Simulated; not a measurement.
TePt: relaxation of cell and atoms with BLYP

TePt:

```
Pt Te
1.0
     1.98157    1.14406    6.66103
    -1.98157    1.14406    6.66103
     0.00000   -2.28812    6.66103
Pt Te
2 2
Cartesian
  0.0000 0.0000 2.5911
  0.0000 0.0000 17.3920
  0.0000 0.0000 8.0332
  0.0000 0.0000 11.9499
```

```json
{
 "Program": "unnamed code",
 "Task": "relaxation of cell and atoms",
 "Functional": "BLYP",
 "Potentials or basis": "built-in PAW",
 "Cutoff": "420 eV (not typed: the program's choice for these potentials)",
 "k mesh": "8 × 8 × 8",
 "Occupations": "fermi-dirac, width 0.05 eV",
 "Spin": "no spin polarisation"
}
```

The relaxed volume is 27.12 Å³/atom, the relaxed cell is a = 7.908 Å, b = 7.908 Å, c = 7.908 Å, α = 29.85°, β = 29.85°, γ = 29.85° and the space group after relaxing (to 0.05 Å) is R-3m (No. 166). The energy gained by relaxing is 104.9 meV/atom, the ionic steps are 11 and the pressure after relaxing is 0.0 GPa. The largest force after relaxing is 0.003 eV/Å.

Forces on the atoms (eV/Å):
```
Pt   0.000  0.000  0.001
Pt   0.000  0.000 -0.001
Te   0.000  0.000  0.003
Te   0.000  0.000 -0.003
```

Step by step:
| step | energy change (eV) | largest force (eV/Å) | volume (Å³) |
| --- | --- | --- | --- |
| 1 | 0.0000 | 0.8247 | 90.60 |
| 2 | -0.2690 | 0.7515 | 103.72 |
| 3 | -0.3663 | 0.2573 | 106.81 |
| 4 | -0.4096 | 0.0370 | 105.99 |
| 5 | -0.4100 | 0.0072 | 106.31 |
| 6 | -0.4100 | 0.0007 | 106.51 |
| 7 | -0.4176 | 0.0019 | 106.51 |
| 8 | -0.4188 | 0.0023 | 107.42 |
| 9 | -0.4191 | 0.0020 | 108.25 |
| 10 | -0.4191 | 0.0032 | 108.46 |
| 11 | -0.4195 | 0.0032 | 108.46 |

Final structure:
```
Pt Te
1.0
     2.03644    1.17574    7.55010
    -2.03644    1.17574    7.55010
     0.00000   -2.35147    7.55010
Pt Te
2 2
Direct
  0.13220 0.13220 0.13220
  0.86780 0.86780 0.86780
  0.40966 0.40966 0.40966
  0.59034 0.59034 0.59034
```

Run time: 48 s on 2 threads of Intel(R) Xeon(R) Platinum 8488C (Sapphire Rapids), on a shared host, peak memory 0.6 GiB.

Caveat: the volume moved by over 15 %; the plane-wave basis is chosen anew once the cell has moved, so the energies of steps on either side of that aren't comparable; the volume moved by +20 % from the deposited cell, more than functionals usually miss; the PAW data sets come from PBE, with cores solved anew for the run's functional, which leaves a small shift of forces and pressure. BLYP gives volumes clearly too large for solids.
